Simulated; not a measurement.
# Pb: the effect of functional

The system is Pb.

```
CELL_PARAMETERS angstrom
0.00000 3.43900 3.43900
3.43900 0.00000 3.43900
3.43900 3.43900 0.00000
ATOMIC_POSITIONS crystal
Pb 0.25000 0.25000 0.25000
Pb 0.00000 0.00000 0.00000
```

This isn't the form of Pb at room conditions, which is fcc.

Alike in all runs:

| Quantity | Value |
| --- | --- |
| Program | unnamed code |
| Task | band structure |
| Potentials or basis | all-electron LAPW, scalar-relativistic |
| Cutoff | 231 eV (chosen from the basis error) |
| Basis error allowed | 0.001 eV/atom |
| k mesh | 7 × 7 × 7 |
| Occupations | fermi-dirac, width 0.05 eV |
| Spin | no spin polarisation |

```tsv
functional	pressure (GPa)
PBEsol	0.5
LDA	?
r2SCAN	1.1
```

Task: What does the run with functional LDA give?

Result: Pressure -0.7 GPa.

Wall times with 2 atoms in the input: LDA band structure, 26 s; PBEsol band structure, 27 s; r2SCAN band structure, 31 s. They ran on one thread of Arm Neoverse V1. This isn't a like-for-like benchmark. The hosts were shared, and the program was a development build.
